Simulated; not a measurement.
**SnI4: ¹¹⁹Sn Mössbauer parameters**

Cell: a computed structure from the Materials Project (it need not be an observed phase), ions relaxed with PBE at fixed cell.

```xyz
40
Lattice="12.6159 0.0000 0.0000 0.0000 12.6159 0.0000 0.0000 0.0000 12.6159" Properties=species:S:1:pos:R:3 pbc="T T T"
Sn    1.6617    1.6617    1.6617
Sn    4.6463   10.9542    7.9696
Sn    7.9696    4.6463   10.9542
Sn   10.9542    7.9696    4.6463
Sn   10.9542   10.9542   10.9542
Sn    7.9696    1.6617    4.6463
Sn    4.6463    7.9696    1.6617
Sn    1.6617    4.6463    7.9696
I     3.2211    3.2211    3.2211
I     3.0869    9.3948    9.5290
I     9.5290    3.0869    9.3948
I     9.3948    9.5290    3.0869
I     9.3948    9.3948    9.3948
I     9.5290    3.2211    3.0869
I     3.0869    9.5290    3.2211
I     3.2211    3.0869    9.5290
I     0.1834    0.0247    3.2377
I     3.2377    0.1834    0.0247
I     0.0247    3.2377    0.1834
I     6.2832    9.3782    6.4913
I     9.5456    6.1245   12.5912
I    12.5912    9.5456    6.1245
I     3.0702   12.4325    6.3326
I     9.3782    6.4913    6.2832
I     6.3326    3.0702   12.4325
I     6.4913    6.2832    9.3782
I    12.4325    6.3326    3.0702
I     6.1245   12.5912    9.5456
I    12.4325   12.5912    9.3782
I     9.3782   12.4325   12.5912
I    12.5912    9.3782   12.4325
I     6.3326    3.2377    6.1245
I     3.0702    6.4913    0.0247
I     0.0247    3.0702    6.4913
I     9.5456    0.1834    6.2832
I     3.2377    6.1245    6.3326
I     6.2832    9.5456    0.1834
I     6.1245    6.3326    3.2377
I     0.1834    6.2832    9.5456
I     6.4913    0.0247    3.0702
```

Atoms are numbered from 1 in the order listed; like atoms form one site, named after its first atom.

Level of theory: DFT, PBE, plane waves and PAW, scalar-relativistic, 420 eV cutoff, Γ-centred 3×3×3 k-points, Fermi–Dirac smearing 0.02 eV.

Isomer shifts (against SnO₂) follow from the electron density at the nucleus, δ = α(ρ − ρ₀), with α = 0.099 mm s⁻¹ a₀³ and ρ₀ = 183191.44 a₀⁻³ from a line fitted to 8 measured compounds at this level of theory (rms miss 0.12 mm/s). ΔE_Q = ½eQV_zz(1 + η²/3)^½ with Q = -0.132 b for the 23.9 keV state.

Problem. What would the ¹¹⁹Sn spectrum's parameters be?

Solution. 

```json
{"site": "Sn", "atoms": "1, 2, 3, 4, 5, 6, …", "first shell": "4 I at 2.70–2.71 Å", "ρ − ρ₀ (a₀⁻³)": "16.0", "δ (mm/s)": "1.58", "ΔE_Q (mm/s)": "0.05", "η": "0.00"}
```

The shift of Sn is between ionic Sn(IV) and covalent tin.

Without spin–orbit coupling the gradients at and beside I can be off by some per cent, at some sites by more.

The relaxation (4 steps) took 5.6 min of wall time (22 min of CPU time) and 5.5 GiB at its peak, on 4 threads of Arm Neoverse V1 (aarch64; 8 cores open to the job, memory cap 8.0 GiB, no GPU), a shared host with a load of 0.4 a core.
